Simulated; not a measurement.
# LaBi (rocksalt): zero-pressure volume and bulk modulus with revPBE + D3(BJ)

What volume and stiffness does revPBE + D3(BJ) give for LaBi (rocksalt)?

Method: DFT revPBE + D3(BJ), scalar-relativistic, plane waves, PAW.

1 further run of the same task is left out (it didn't finish).

**Measured values to compare with.**

“Asymmetric mass acquisition in LaBi - a new topological semimetal candidate”, 2016, arxiv:1604.08945 quotes, for a bulk crystal of LaBi: lattice constant a 6.5799 Å.

“Tuning the electronic and the crystalline structure of LaBi by pressure”, 2016, arxiv:1607.03560 reports, for a powder of LaBi: bulk modulus 52 ± 1 GPa.

The results are compared with them further down.

**1. The structure to begin with**

It takes space group Fm-3m (No. 225, cubic). Conventional cell: a = 6.565 Å, b = 6.565 Å, c = 6.565 Å, α = 90.00°, β = 90.00°, γ = 90.00°. Around La (site symmetry m-3m) lie 6 Bi at 3.28 Å. Bi (site symmetry m-3m) has 6 La at 3.28 Å as nearest neighbours.

Coordinates:

```cif
data_structure
_symmetry_space_group_name_H-M 'P 1'
_symmetry_Int_Tables_number 1
_cell_length_a 4.6422
_cell_length_b 4.6422
_cell_length_c 4.6422
_cell_angle_alpha 60.000
_cell_angle_beta 60.000
_cell_angle_gamma 60.000
_cell_volume 70.74
loop_
_atom_site_label
_atom_site_type_symbol
_atom_site_fract_x
_atom_site_fract_y
_atom_site_fract_z
_atom_site_occupancy
La1 La 0.50000 0.50000 0.50000 1
Bi1 Bi 0.00000 0.00000 0.00000 1
```

At PBE, an earlier run found 2.24 GPa for this cell of 35.368 Å³/atom (8×8×8 mesh), metallic.

**2. At the given cell**

Input file input.yaml:

```yaml
crystal:
  lattice:
    - [0.0, 3.2824999531, 3.2824999531]
    - [3.2824999531, 0.0, 3.2824999531]
    - [3.2824999531, 3.2824999531, 0.0]
  atoms:
    - { symbol: La, position: [0.5, 0.5, 0.5] }
    - { symbol: Bi, position: [0.0, 0.0, 0.0] }
basis:
  ecutwfc: 420
  ecutrho_ratio: 4
kpoints:
  mp_grid: { grid: [8, 8, 8] }
hamiltonian:
  xc: revpbe
  dispersion: d3bj
scf:
  occupations: { method: gaussian, width: 0.05 }
output:
  forces: true
  stress: true
  eigenvalues: true
```

Run with:

```console
$ dft run input.yaml --threads 4 --pin off --max-ram 6144MiB --backend cpu --events-out ev --progress --plain --runs-dir out
```

Output, shortened:

```text
Warning: RAYON_NUM_THREADS=4 ignored (pool sized by the plan → 4); use --threads N
[...]
Pseudopotentials: kind: paw
Pseudopotential: La, paw, valence charge 11, recommended cutoff 420 eV (normal), La.paw
Pseudopotential: Bi, paw, valence charge 15, recommended cutoff 420 eV (normal), Bi.paw
Functional definition: revPBE
[...]
Crystal: 2 atoms, lattice volume = 70.737 Å³
Basis set: ecut = 420 eV, 1411 PW (Γ), exchange–correlation on 64×64×64 points (8 copies of the dense FFT grid, shifted against one another)
Bands: 17, of which v1, the nominal top of the filled ones, is band 13 counted from 1 (12 counted from 0)
Symmetry: 48 space group operations
Space group: Fm-3m (ITA 225), of the structure as read, at distance tolerance 4.1e-5 Å
k-points: 29 of 512
[...]
SCF iter   1: F=—  HF=-18668.242484 eV  |F-HF|=—  |Δ(HF+E_count)|=         —  Δρ=1.78e-3  dr2=3.20e-3  ethr=1.77e-3  ⟨swp⟩=4.1  Hψ=2079  notcnv=0
[...]
SCF iter   6: F=-18668.242872 eV  HF=-18668.242872 eV  |F-HF|=1.31e-8  |Δ(HF+E_count)|=   2.78e-7  Δρ=8.95e-6  dr2=4.51e-8  ethr=3.85e-10  ⟨swp⟩=4.4  Hψ=2491  notcnv=0
[...]
SCF converged after 6 iterations
Free energy (F): -18668.242872 eV
[...]
E sigma→0 (E₀):  -18668.242442 eV
Entropy (-TS):   -0.000860 eV (-0.430 meV/atom)
Fermi energy:    10.308749 eV
[...]
--- Forces (eV/Å), atoms counted from 1 ---
  atom   1  La     0.00000000    -0.00000000     0.00000000
  atom   2  Bi    -0.00000000     0.00000000    -0.00000000
[...]
--- Stress (GPa, compression-positive) ---
       -0.348631      -0.000000      -0.000000
       -0.000000      -0.348631       0.000000
        0.000000      -0.000000      -0.348631
  P = ⅓ Tr σ = -0.3486 GPa (-3.486 kbar)
--- Band table (eV; the first three rows and the last of 29) ---
  k-point 0: bands = ["-22.3668", "-11.3620", "-11.3620", "-11.3111", "-11.3111", "-11.3111", "-6.0124", "-6.0124", "-6.0124", "-0.0886", "10.6038", "10.6038", "10.6038", "11.6111", "11.6111", "11.6111", "12.1066"]
[...]
```

It took 0.75 s on 4 threads of Arm Neoverse V2, shared host; peak memory 0.39 GiB.

This gives: volume 35.368 Å³/atom, pressure -0.35 GPa, no gap.

**3. Stepping to 35.227 Å³/atom**

Edit input.yaml of step 2 so:

```diff
@@ -2,5 +2,5 @@
   lattice:
-    - [0.0, 3.2824999531, 3.2824999531]
-    - [3.2824999531, 0.0, 3.2824999531]
-    - [3.2824999531, 3.2824999531, 0.0]
+    - [0.0, 3.2781174379, 3.2781174379]
+    - [3.2781174379, 0.0, 3.2781174379]
+    - [3.2781174379, 3.2781174379, 0.0]
   atoms:
```

Run with:

```console
$ dft run input.yaml --threads 4 --pin off --max-ram 6144MiB --backend cpu --events-out ev --progress --plain --runs-dir out
```

Output, shortened:

```text
Warning: RAYON_NUM_THREADS=4 ignored (pool sized by the plan → 4); use --threads N
[...]
[... 4 set-up lines as earlier in the session ...]
[...]
Crystal: 2 atoms, lattice volume = 70.454 Å³
Basis set: ecut = 420 eV, 1411 PW (Γ), exchange–correlation on 64×64×64 points (8 copies of the dense FFT grid, shifted against one another)
Bands: 17, of which v1, the nominal top of the filled ones, is band 13 counted from 1 (12 counted from 0)
[... 2 set-up lines as earlier in the session ...]
k-points: 29 of 512
[...]
SCF iter   1: F=—  HF=-18668.243035 eV  |F-HF|=—  |Δ(HF+E_count)|=         —  Δρ=1.81e-3  dr2=3.29e-3  ethr=1.77e-3  ⟨swp⟩=4.1  Hψ=2083  notcnv=0
[...]
SCF iter   6: F=-18668.243298 eV  HF=-18668.243298 eV  |F-HF|=1.03e-8  |Δ(HF+E_count)|=   1.21e-7  Δρ=6.66e-6  dr2=3.44e-8  ethr=3.85e-10  ⟨swp⟩=6.7  Hψ=2580  notcnv=0
[...]
SCF converged after 6 iterations
Free energy (F): -18668.243298 eV
[...]
E sigma→0 (E₀):  -18668.242881 eV
Entropy (-TS):   -0.000834 eV (-0.417 meV/atom)
Fermi energy:    10.360009 eV
[...]
--- Forces (eV/Å), atoms counted from 1 ---
  atom   1  La     0.00000000    -0.00000000     0.00000000
  atom   2  Bi    -0.00000000     0.00000000    -0.00000000
[...]
--- Stress (GPa, compression-positive) ---
       -0.145178      -0.000000      -0.000000
        0.000000      -0.145178       0.000000
       -0.000000       0.000000      -0.145178
  P = ⅓ Tr σ = -0.1452 GPa (-1.452 kbar)
--- Band table (eV; the first three rows and the last of 29) ---
  k-point 0: bands = ["-22.3021", "-11.3141", "-11.3141", "-11.2627", "-11.2627", "-11.2627", "-5.9490", "-5.9490", "-5.9490", "-0.0471", "10.6587", "10.6587", "10.6587", "11.6635", "11.6635", "11.6635", "12.1686"]
[...]
```

Wall time 0.84 s (4 threads of Arm Neoverse V2, shared host); peak memory 0.39 GiB.

This gives: volume 35.227 Å³/atom, pressure -0.15 GPa, a metal on this mesh.

**4. Stepping to 35.128 Å³/atom**

Edit input.yaml of step 3 so:

```diff
@@ -2,5 +2,5 @@
   lattice:
-    - [0.0, 3.2781174379, 3.2781174379]
-    - [3.2781174379, 0.0, 3.2781174379]
-    - [3.2781174379, 3.2781174379, 0.0]
+    - [0.0, 3.2750413288, 3.2750413288]
+    - [3.2750413288, 0.0, 3.2750413288]
+    - [3.2750413288, 3.2750413288, 0.0]
   atoms:
```

Run with:

```console
$ dft run input.yaml --threads 4 --pin off --max-ram 6144MiB --backend cpu --events-out ev --progress --plain --runs-dir out
```

Output, shortened:

```text
Warning: RAYON_NUM_THREADS=4 ignored (pool sized by the plan → 4); use --threads N
[...]
[... 4 set-up lines as earlier in the session ...]
[...]
Crystal: 2 atoms, lattice volume = 70.256 Å³
Basis set: ecut = 420 eV, 1363 PW (Γ), exchange–correlation on 64×64×64 points (8 copies of the dense FFT grid, shifted against one another)
Bands: 17, of which v1, the nominal top of the filled ones, is band 13 counted from 1 (12 counted from 0)
[... 2 set-up lines as earlier in the session ...]
k-points: 29 of 512
[...]
SCF iter   1: F=—  HF=-18668.243227 eV  |F-HF|=—  |Δ(HF+E_count)|=         —  Δρ=1.83e-3  dr2=3.34e-3  ethr=1.77e-3  ⟨swp⟩=4.1  Hψ=2085  notcnv=0
[...]
SCF iter   6: F=-18668.243396 eV  HF=-18668.243396 eV  |F-HF|=6.62e-9  |Δ(HF+E_count)|=   1.64e-7  Δρ=6.03e-6  dr2=2.77e-8  ethr=3.85e-10  ⟨swp⟩=6.6  Hψ=2550  notcnv=0
[...]
SCF converged after 6 iterations
Free energy (F): -18668.243396 eV
[...]
E sigma→0 (E₀):  -18668.242989 eV
Entropy (-TS):   -0.000814 eV (-0.407 meV/atom)
Fermi energy:    10.396297 eV
[...]
--- Forces (eV/Å), atoms counted from 1 ---
  atom   1  La     0.00000000     0.00000000     0.00000000
  atom   2  Bi    -0.00000000     0.00000000     0.00000000
[...]
--- Stress (GPa, compression-positive) ---
       -0.000314      -0.000000      -0.000000
        0.000000      -0.000314      -0.000000
        0.000000      -0.000000      -0.000314
  P = ⅓ Tr σ = -0.0003 GPa (-0.003 kbar)
--- Band table (eV; the first three rows and the last of 29) ---
  k-point 0: bands = ["-22.2565", "-11.2804", "-11.2804", "-11.2286", "-11.2286", "-11.2286", "-5.9042", "-5.9042", "-5.9042", "-0.0178", "10.6975", "10.6975", "10.6975", "11.7005", "11.7005", "11.7005", "12.2123"]
[...]
```

Wall time 0.73 s (4 threads of Arm Neoverse V2, shared host); peak memory 0.39 GiB.

In short: volume 35.128 Å³/atom, pressure 0.00 GPa, metallic.

**5. Volume × 0.98 of the new zero**

Edit input.yaml of step 4 so:

```diff
@@ -2,5 +2,5 @@
   lattice:
-    - [0.0, 3.2750413288, 3.2750413288]
-    - [3.2750413288, 0.0, 3.2750413288]
-    - [3.2750413288, 3.2750413288, 0.0]
+    - [0.0, 3.2530605234, 3.2530605234]
+    - [3.2530605234, 0.0, 3.2530605234]
+    - [3.2530605234, 3.2530605234, 0.0]
   atoms:
```

Run with:

```console
$ dft run input.yaml --threads 4 --pin off --max-ram 6144MiB --backend cpu --events-out ev --progress --plain --runs-dir out
```

Output, shortened:

```text
Warning: RAYON_NUM_THREADS=4 ignored (pool sized by the plan → 4); use --threads N
[...]
[... 4 set-up lines as earlier in the session ...]
[...]
Crystal: 2 atoms, lattice volume = 68.850 Å³
Basis set: ecut = 420 eV, 1363 PW (Γ), exchange–correlation on 64×64×64 points (8 copies of the dense FFT grid, shifted against one another)
Bands: 17, of which v1, the nominal top of the filled ones, is band 13 counted from 1 (12 counted from 0)
[... 2 set-up lines as earlier in the session ...]
k-points: 29 of 512
[...]
SCF iter   1: F=—  HF=-18668.238736 eV  |F-HF|=—  |Δ(HF+E_count)|=         —  Δρ=1.94e-3  dr2=3.80e-3  ethr=1.77e-3  ⟨swp⟩=4.1  Hψ=2083  notcnv=0
[...]
SCF iter   6: F=-18668.238669 eV  HF=-18668.238669 eV  |F-HF|=1.34e-8  |Δ(HF+E_count)|=   3.74e-7  Δρ=5.85e-6  dr2=3.33e-8  ethr=3.85e-10  ⟨swp⟩=6.6  Hψ=2537  notcnv=0
[...]
SCF converged after 6 iterations
Free energy (F): -18668.238669 eV
[...]
E sigma→0 (E₀):  -18668.238323 eV
Entropy (-TS):   -0.000692 eV (-0.346 meV/atom)
Fermi energy:    10.663462 eV
[...]
--- Forces (eV/Å), atoms counted from 1 ---
  atom   1  La     0.00000000    -0.00000000    -0.00000000
  atom   2  Bi    -0.00000000     0.00000000     0.00000000
[...]
--- Stress (GPa, compression-positive) ---
        1.100057      -0.000000      -0.000000
        0.000000       1.100057       0.000000
        0.000000       0.000000       1.100057
  P = ⅓ Tr σ = 1.1001 GPa (11.001 kbar)
--- Band table (eV; the first three rows and the last of 29) ---
  k-point 0: bands = ["-21.9266", "-11.0352", "-11.0352", "-10.9805", "-10.9805", "-10.9805", "-5.5808", "-5.5808", "-5.5808", "0.1957", "10.9792", "10.9792", "10.9792", "11.9681", "11.9681", "11.9681", "12.5284"]
[...]
```

Run time: 0.72 s. Hardware: 4 threads of Arm Neoverse V2, shared host; peak memory 0.39 GiB.

This gives: volume 34.425 Å³/atom, pressure 1.10 GPa, no gap.

**6. Volume × 1.02 of the new zero**

Edit input.yaml of step 5 so:

```diff
@@ -2,5 +2,5 @@
   lattice:
-    - [0.0, 3.2530605234, 3.2530605234]
-    - [3.2530605234, 0.0, 3.2530605234]
-    - [3.2530605234, 3.2530605234, 0.0]
+    - [0.0, 3.2967309763, 3.2967309763]
+    - [3.2967309763, 0.0, 3.2967309763]
+    - [3.2967309763, 3.2967309763, 0.0]
   atoms:
```

Run with:

```console
$ dft run input.yaml --threads 4 --pin off --max-ram 6144MiB --backend cpu --events-out ev --progress --plain --runs-dir out
```

Output, shortened:

```text
Warning: RAYON_NUM_THREADS=4 ignored (pool sized by the plan → 4); use --threads N
[...]
[... 4 set-up lines as earlier in the session ...]
[...]
Crystal: 2 atoms, lattice volume = 71.661 Å³
Basis set: ecut = 420 eV, 1411 PW (Γ), exchange–correlation on 64×64×64 points (8 copies of the dense FFT grid, shifted against one another)
Bands: 17, of which v1, the nominal top of the filled ones, is band 13 counted from 1 (12 counted from 0)
[... 1 set-up line as earlier in the session ...]
Space group: Fm-3m (ITA 225), of the structure as read, at distance tolerance 4.2e-5 Å
k-points: 29 of 512
[...]
SCF iter   1: F=—  HF=-18668.238487 eV  |F-HF|=—  |Δ(HF+E_count)|=         —  Δρ=1.71e-3  dr2=2.98e-3  ethr=1.77e-3  ⟨swp⟩=4.1  Hψ=2069  notcnv=0
[...]
SCF iter   6: F=-18668.239015 eV  HF=-18668.239015 eV  |F-HF|=2.41e-8  |Δ(HF+E_count)|=   1.26e-7  Δρ=5.59e-6  dr2=2.83e-8  ethr=3.85e-10  ⟨swp⟩=7.0  Hψ=2670  notcnv=0
[...]
SCF converged after 6 iterations
Free energy (F): -18668.239015 eV
[...]
E sigma→0 (E₀):  -18668.238563 eV
Entropy (-TS):   -0.000904 eV (-0.452 meV/atom)
Fermi energy:    10.145465 eV
[...]
--- Forces (eV/Å), atoms counted from 1 ---
  atom   1  La     0.00000000    -0.00000000    -0.00000000
  atom   2  Bi    -0.00000000     0.00000000     0.00000000
[...]
--- Stress (GPa, compression-positive) ---
       -0.980039      -0.000000       0.000000
        0.000000      -0.980039       0.000000
       -0.000000      -0.000000      -0.980039
  P = ⅓ Tr σ = -0.9800 GPa (-9.800 kbar)
--- Band table (eV; the first three rows and the last of 29) ---
  k-point 0: bands = ["-22.5750", "-11.5156", "-11.5156", "-11.4665", "-11.4665", "-11.4665", "-6.2167", "-6.2167", "-6.2167", "-0.2218", "10.4273", "10.4273", "10.4273", "11.4425", "11.4425", "11.4425", "11.9073"]
[...]
```

Wall time 0.75 s (4 threads of Arm Neoverse V2, shared host); peak memory 0.39 GiB.

Result: volume 35.830 Å³/atom, pressure -0.98 GPa, metallic.

**7. Volume × 0.96 of the new zero**

Edit input.yaml of step 6 so:

```diff
@@ -2,5 +2,5 @@
   lattice:
-    - [0.0, 3.2967309763, 3.2967309763]
-    - [3.2967309763, 0.0, 3.2967309763]
-    - [3.2967309763, 3.2967309763, 0.0]
+    - [0.0, 3.2307785876, 3.2307785876]
+    - [3.2307785876, 0.0, 3.2307785876]
+    - [3.2307785876, 3.2307785876, 0.0]
   atoms:
```

Run with:

```console
$ dft run input.yaml --threads 4 --pin off --max-ram 6144MiB --backend cpu --events-out ev --progress --plain --runs-dir out
```

Output, shortened:

```text
Warning: RAYON_NUM_THREADS=4 ignored (pool sized by the plan → 4); use --threads N
[...]
[... 4 set-up lines as earlier in the session ...]
[...]
Crystal: 2 atoms, lattice volume = 67.445 Å³
Basis set: ecut = 420 eV, 1363 PW (Γ), exchange–correlation on 64×64×64 points (8 copies of the dense FFT grid, shifted against one another)
Bands: 17, of which v1, the nominal top of the filled ones, is band 13 counted from 1 (12 counted from 0)
[... 2 set-up lines as earlier in the session ...]
k-points: 29 of 512
[...]
SCF iter   1: F=—  HF=-18668.223802 eV  |F-HF|=—  |Δ(HF+E_count)|=         —  Δρ=2.04e-3  dr2=4.27e-3  ethr=1.77e-3  ⟨swp⟩=4.2  Hψ=2097  notcnv=0
[...]
SCF iter   6: F=-18668.223706 eV  HF=-18668.223706 eV  |F-HF|=3.88e-8  |Δ(HF+E_count)|=   5.29e-7  Δρ=6.74e-6  dr2=5.80e-8  ethr=3.85e-10  ⟨swp⟩=6.8  Hψ=2542  notcnv=0
[...]
SCF converged after 6 iterations
Free energy (F): -18668.223706 eV
[...]
E sigma→0 (E₀):  -18668.223375 eV
Entropy (-TS):   -0.000662 eV (-0.331 meV/atom)
Fermi energy:    10.945932 eV
[...]
--- Forces (eV/Å), atoms counted from 1 ---
  atom   1  La     0.00000000    -0.00000000    -0.00000000
  atom   2  Bi    -0.00000000     0.00000000     0.00000000
[...]
--- Stress (GPa, compression-positive) ---
        2.332377      -0.000000       0.000000
        0.000000       2.332377       0.000000
        0.000000      -0.000000       2.332377
  P = ⅓ Tr σ = 2.3324 GPa (23.324 kbar)
--- Band table (eV; the first three rows and the last of 29) ---
  k-point 0: bands = ["-21.5848", "-10.7795", "-10.7795", "-10.7217", "-10.7217", "-10.7217", "-5.2458", "-5.2458", "-5.2458", "0.4191", "11.2731", "11.2731", "11.2731", "12.2460", "12.2460", "12.2461", "12.8559"]
[...]
```

It took 0.71 s on 4 threads of Arm Neoverse V2, shared host; peak memory 0.38 GiB.

Read off: volume 33.723 Å³/atom, pressure 2.33 GPa, no gap.

**8. Volume × 1.04 of the new zero**

Edit input.yaml of step 7 so:

```diff
@@ -2,5 +2,5 @@
   lattice:
-    - [0.0, 3.2307785876, 3.2307785876]
-    - [3.2307785876, 0.0, 3.2307785876]
-    - [3.2307785876, 3.2307785876, 0.0]
+    - [0.0, 3.3181389202, 3.3181389202]
+    - [3.3181389202, 0.0, 3.3181389202]
+    - [3.3181389202, 3.3181389202, 0.0]
   atoms:
```

Run with:

```console
$ dft run input.yaml --threads 4 --pin off --max-ram 6144MiB --backend cpu --events-out ev --progress --plain --runs-dir out
```

Output, shortened:

```text
Warning: RAYON_NUM_THREADS=4 ignored (pool sized by the plan → 4); use --threads N
[...]
[... 4 set-up lines as earlier in the session ...]
[...]
Crystal: 2 atoms, lattice volume = 73.066 Å³
Basis set: ecut = 420 eV, 1411 PW (Γ), exchange–correlation on 64×64×64 points (8 copies of the dense FFT grid, shifted against one another)
Bands: 17, of which v1, the nominal top of the filled ones, is band 13 counted from 1 (12 counted from 0)
[... 2 set-up lines as earlier in the session ...]
k-points: 29 of 512
[...]
SCF iter   1: F=—  HF=-18668.226064 eV  |F-HF|=—  |Δ(HF+E_count)|=         —  Δρ=1.62e-3  dr2=2.73e-3  ethr=1.77e-3  ⟨swp⟩=4.1  Hψ=2067  notcnv=0
[...]
SCF iter   7: F=-18668.226495 eV  HF=-18668.226495 eV  |F-HF|=4.58e-10  |Δ(HF+E_count)|=   2.88e-8  Δρ=2.25e-6  dr2=6.34e-9  ethr=3.85e-10  ⟨swp⟩=6.4  Hψ=2288  notcnv=0
[...]
SCF converged after 7 iterations
Free energy (F): -18668.226495 eV
[...]
E sigma→0 (E₀):  -18668.226087 eV
Entropy (-TS):   -0.000815 eV (-0.408 meV/atom)
Fermi energy:    9.907607 eV
[...]
--- Forces (eV/Å), atoms counted from 1 ---
  atom   1  La     0.00000000    -0.00000000    -0.00000000
  atom   2  Bi    -0.00000000    -0.00000000     0.00000000
[...]
--- Stress (GPa, compression-positive) ---
       -1.860214      -0.000000       0.000000
        0.000000      -1.860214       0.000000
       -0.000000       0.000000      -1.860214
  P = ⅓ Tr σ = -1.8602 GPa (-18.602 kbar)
--- Band table (eV; the first three rows and the last of 29) ---
  k-point 0: bands = ["-22.8829", "-11.7414", "-11.7414", "-11.6948", "-11.6948", "-11.6948", "-6.5188", "-6.5188", "-6.5188", "-0.4174", "10.1676", "10.1676", "10.1676", "11.1936", "11.1936", "11.1936", "11.6123"]
[...]
```

Wall time 0.79 s (4 threads of Arm Neoverse V2, shared host); peak memory 0.39 GiB.

Read off: volume 36.533 Å³/atom, pressure -1.86 GPa, metallic.

**9. Energy and pressure against volume**

Energies have the smearing extrapolated to zero and count from the lowest point.

```
volume (Å³/atom)  energy (meV/atom)  pressure (GPa)
          33.723               9.81            2.33
          34.425               2.33            1.10
          35.128               0.00            0.00
          35.830               2.21           -0.98
          36.533               8.45           -1.86
```

volume (Å³/atom), energy (meV/atom) and a bar:
```
    33.72        9.8 ##############################
    34.43        2.3 #######
    35.13        0.0 
    35.83        2.2 #######
    36.53        8.5 ##########################
```

**10. Results**

```
         quantity           value
               V0  35.123 Å³/atom
               B0          52 GPa
  gap on the mesh    none (metal)
dispersion energy   -780 meV/atom
      time in all           5.3 s
```

In words: revPBE + D3(BJ) puts the minimum at 35.12 Å³/atom, -0.7 % from the cell given, which stood at 2.2 GPa under PBE, with a bulk modulus of 52 GPa. Against the measured lattice constant a of LaBi, 6.5799 Å (quoted in “Asymmetric mass acquisition in LaBi - a new topological semimetal candidate”, 2016, arxiv:1604.08945), the calculated 6.550 Å is off by -0.5 %. The calculation is for 0 K without zero-point motion. A measured bulk modulus of LaBi is 52 GPa (powder; “Tuning the electronic and the crystalline structure of LaBi by pressure”, 2016, arxiv:1607.03560); the calculated 52 GPa misses it by -0.3 %. The PAW datasets were made for PBE. Spin–orbit coupling is left out, though the cell holds Bi; in elements this heavy it can shift levels and gaps by tenths of an eV.
